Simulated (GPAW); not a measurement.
Here is a GPAW 26.7.0 calculation.

The input run.py:

```python
from ase.filters import FrechetCellFilter
from ase.io import read, write
from ase.optimize import BFGS
from gpaw import GPAW, PW, setup_paths

setup_paths.insert(0, '.')

atoms = read('POSCAR')

calc = GPAW(mode=PW(600),
            xc='PBEsol',
            kpts={'size': (8, 8, 8), 'gamma': True},
            occupations={'name': 'fermi-dirac', 'width': 0.05},
            nbands=11,
            convergence={'density': 1e-05, 'forces': 0.0001},
            maxiter=150,
            txt='gpaw.txt')
atoms.calc = calc
opt = BFGS(FrechetCellFilter(atoms), trajectory='relax.traj', logfile='-')
done = opt.run(fmax=0.02, steps=100)
calc.write('gs.gpw')
write('result.traj', atoms)
print('Converged:', done)
print('Cell:', atoms.cell.cellpar().round(4))
print('Volume:', round(atoms.get_volume(), 4))
print(atoms.get_scaled_positions().round(5))
```

Contents of POSCAR:

```
Si
1.0
    0.0000000000      2.7218511865      2.7218511865
    2.7218511865      0.0000000000      2.7218511865
    2.7218511865      2.7218511865      0.0000000000
Si
2
Direct
    0.5000000000      0.5000000000      0.5000000000
    0.7500000000      0.7500000000      0.7500000000
```

Potentials or basis: PAW data sets generated in the run's folder for this functional, pw.

Run with:

```bash
$ gpaw-setup -f PBEsol Si
$ OMP_NUM_THREADS=1 python run.py
```

**Question.** Estimate the relaxed volume.

**Answer.** 20.11 Å³/atom.

**Question.** Predict the band gap on the k mesh.

**Answer.** 0.52 eV, indirect (least direct gap 2.52 eV).

**Question.** Estimate the relaxed cell.

**Answer.** a = 3.846 Å, b = 3.846 Å, c = 3.846 Å, α = 60.00°, β = 60.00°, γ = 60.00°.

**Question.** Predict the space group after relaxing (to 0.05 Å).

**Answer.** Fd-3m (No. 227).

Final structure:
```
CELL_PARAMETERS angstrom
0.00000 2.71926 2.71926
2.71926 0.00000 2.71926
2.71926 2.71926 0.00000
ATOMIC_POSITIONS crystal
Si 0.50000 0.50000 0.50000
Si 0.75000 0.75000 0.75000
```

Caveat: the real-space grid changes only in steps as the cell moves. A k mesh can miss the band edges.

The PBEsol cell relaxation behind this (2 atoms in its input) took 25 s of wall time on one thread of Arm Neoverse V1. The host was shared, so the time is rough.
